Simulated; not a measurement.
**Band structure of Sb**

```
Sb
1.0
     3.35453    0.00000    0.00000
    -1.67727    2.90511    0.00000
     0.00000    0.00000    5.47016
Sb
2
Cartesian
  0.0000 1.9367 1.3675
  1.6773 0.9684 4.1026
```

Atoms are numbered in the order listed.

The conventional cell has a = 3.355 Å, b = 3.355 Å, c = 5.470 Å, α = 90.00°, β = 90.00°, γ = 120.00°. Sb (atom 1) is surrounded by 12 Sb at 3.35 Å.

Structure from Materials Project entry mp-80 (possibly hypothetical), not relaxed further.

Spin–orbit coupling is left out, though it moves levels of the heavy atoms by tenths of an eV or more.

Method: DFT, r2SCAN, all-electron LAPW, scalar-relativistic.

Settings: a Γ-centred 13×13×7 k mesh, Fermi–Dirac smearing of 0.05 eV, basis error target 0.25 meV/atom, no spin polarisation.

Points in fractions of the reciprocal vectors of this cell: Γ (0, 0, 0), M (0.5, 0, 0), K (0.333, 0.333, 0), A (0, 0, 0.5), L (0.5, 0, 0.5), H (0.333, 0.333, 0.5). The path joins them by straight lines in the order Γ–M–K–Γ–A–L–H–A–L; legs that retrace an earlier one aren't tabulated. Energies are in eV from the Fermi level.

Task: Metal or insulator at this level of theory?

Result: No gap opens: metallic or semimetallic.

Task: Tabulate bands 18 to 25, counted from the lowest band of the run, along the path.

Result: 
```csv
k (1/Å),point,band 18,band 19,band 20,band 21,band 22,band 23,band 24,band 25
0.00,Γ,-30.18,-13.69,-9.58,-6.25,3.75,3.75,5.54,5.54
0.15,,-30.18,-13.60,-9.49,-6.15,2.77,3.37,5.04,5.63
0.31,,-30.17,-13.31,-9.24,-5.85,0.89,2.63,3.78,5.28
0.46,,-30.17,-12.83,-8.84,-5.37,-1.08,1.86,2.18,4.40
0.62,,-30.17,-12.17,-8.34,-4.70,-2.88,0.49,1.21,3.13
0.77,,-30.17,-11.35,-7.90,-4.29,-3.89,-1.14,0.72,1.74
0.93,,-30.16,-10.43,-8.01,-4.79,-3.02,-2.55,0.42,0.48
1.08,M,-30.16,-9.83,-8.43,-4.55,-3.33,-2.52,-0.15,0.32
1.17,,-30.16,-9.80,-8.42,-4.53,-3.29,-2.49,-0.15,0.00
1.26,,-30.16,-9.72,-8.36,-4.48,-3.20,-2.39,-0.71,-0.13
1.35,,-30.16,-9.57,-8.29,-4.42,-3.04,-2.22,-1.51,-0.13
1.44,,-30.17,-9.37,-8.22,-4.39,-2.82,-2.18,-1.99,-0.16
1.53,,-30.17,-9.12,-8.19,-4.49,-2.55,-2.55,-1.69,-0.28
1.62,,-30.17,-8.83,-8.26,-4.67,-2.56,-2.29,-1.33,-0.85
1.71,K,-30.18,-8.50,-8.50,-4.77,-2.32,-2.32,-1.24,-0.91
1.88,,-30.17,-9.45,-7.86,-4.35,-3.31,-1.97,-1.44,-0.50
2.06,,-30.16,-10.61,-7.61,-3.65,-3.31,-3.14,-0.24,0.72
2.24,,-30.17,-11.68,-8.00,-4.20,-2.84,-1.89,1.18,2.13
2.42,,-30.17,-12.55,-8.61,-5.08,-1.31,-0.21,2.69,3.60
2.60,,-30.17,-13.18,-9.13,-5.72,0.59,1.59,4.08,4.87
2.78,,-30.18,-13.56,-9.46,-6.12,2.57,3.14,5.04,5.52
2.95,Γ,-30.18,-13.69,-9.58,-6.25,3.75,3.75,5.54,5.54
3.04,,-30.18,-13.66,-9.73,-6.04,3.77,3.77,5.48,5.51
3.12,,-30.18,-13.58,-10.11,-5.50,3.83,3.83,4.71,5.45
3.20,,-30.18,-13.45,-10.58,-4.76,3.69,3.93,3.93,5.35
3.28,,-30.18,-13.26,-11.07,-3.89,2.57,4.07,4.07,5.21
3.36,,-30.19,-13.02,-11.54,-2.93,1.42,4.23,4.23,5.03
3.45,,-30.19,-12.72,-11.98,-1.91,0.28,4.42,4.42,4.83
3.53,A,-30.20,-12.37,-12.37,-0.84,-0.84,4.63,4.63,4.63
3.68,,-30.20,-12.28,-12.28,-0.77,-0.77,3.80,3.80,4.37
3.84,,-30.20,-12.00,-12.00,-0.63,-0.63,2.14,2.14,3.78
3.99,,-30.19,-11.53,-11.53,-0.82,-0.82,0.78,0.78,3.11
4.15,,-30.18,-10.89,-10.89,-2.18,-2.18,0.78,0.78,2.50
4.30,,-30.17,-10.11,-10.11,-3.78,-3.78,1.24,1.24,2.03
4.46,,-30.16,-9.29,-9.29,-5.12,-5.12,1.68,1.68,1.74
4.61,L,-30.16,-8.86,-8.86,-5.74,-5.74,1.64,1.64,1.87
4.70,,-30.16,-8.84,-8.84,-5.71,-5.71,1.04,1.04,2.22
4.79,,-30.16,-8.77,-8.77,-5.61,-5.61,0.16,0.16,2.48
4.88,,-30.17,-8.65,-8.65,-5.45,-5.45,-0.79,-0.79,2.67
4.97,,-30.17,-8.51,-8.51,-5.24,-5.24,-1.73,-1.73,2.84
5.06,,-30.17,-8.34,-8.34,-4.99,-4.99,-2.57,-2.57,3.00
5.15,,-30.17,-8.20,-8.20,-4.74,-4.74,-3.22,-3.22,3.12
5.23,H,-30.17,-8.14,-8.14,-4.63,-4.63,-3.49,-3.49,3.17
5.41,,-30.17,-8.51,-8.51,-4.56,-4.56,-2.83,-2.83,2.92
5.59,,-30.16,-9.42,-9.42,-3.75,-3.75,-1.66,-1.66,2.28
5.77,,-30.17,-10.41,-10.41,-2.42,-2.42,-0.35,-0.35,1.65
5.95,,-30.18,-11.25,-11.25,-1.01,-1.01,0.57,0.57,1.88
6.13,,-30.19,-11.87,-11.87,-0.59,-0.59,1.79,1.79,3.17
6.30,,-30.20,-12.25,-12.25,-0.75,-0.75,3.60,3.60,4.25
6.48,A,-30.20,-12.37,-12.37,-0.84,-0.84,4.63,4.63,4.63
```

Run time: the run behind this (2 atoms in its input) took 25 s on one thread of Intel Xeon Platinum 8488C (Sapphire Rapids), with a peak memory of 0.57 GiB. Command: `dft run input.yaml --threads 1 --pin off --max-ram 2048MiB --backend cpu --events-out ev --progress --plain --runs-dir out`. The host was shared with other jobs. The program was a development build.
